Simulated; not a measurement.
**SrCu2Ge2: computed properties**

All numbers below come from DFT PBE, scalar-relativistic, plane waves, PAW.

Settings: cutoff 420 eV, Γ-centred mesh 12×12×12 on the computed 5-atom cell, Gaussian smearing of 0.10 eV; no spin polarisation.

The structure is relaxed at this level of theory with its symmetry kept. Whether it is the stable form of this composition wasn't checked.

```cif
data_structure
_symmetry_space_group_name_H-M 'I4/mmm'
_symmetry_Int_Tables_number 139
_cell_length_a 4.2929
_cell_length_b 4.2929
_cell_length_c 10.2873
_cell_angle_alpha 90.000
_cell_angle_beta 90.000
_cell_angle_gamma 90.000
_cell_volume 189.58
loop_
_atom_site_label
_atom_site_type_symbol
_atom_site_symmetry_multiplicity
_atom_site_Wyckoff_symbol
_atom_site_fract_x
_atom_site_fract_y
_atom_site_fract_z
_atom_site_occupancy
Sr1 Sr 2 a 0.00000 0.00000 0.00000 1
Cu1 Cu 4 d 0.50000 0.00000 0.25000 1
Ge1 Ge 4 e 0.50000 0.50000 0.12722 1
```

(1) Formation energy from the elements' standard states (uncorrected)?

(2) Density of states at the Fermi level?

(3) Löwdin character within 0.5 eV of the Fermi level?

(4) Bader charges (e)?

## Answers

(1) -0.375 eV/atom.

(2) 1.61 states/eV per cell.

(3) Ge 4p 62 %, Cu 3d 16 %, unprojected 14 %.

(4) Sr (1 in the cell) 1.32, Cu (2 in the cell) -0.17, Ge (2 in the cell) -0.49.

Cost: 1 run of about 4 core-minutes, on AMD EPYC 7R43 (Zen 3) (shared hosts).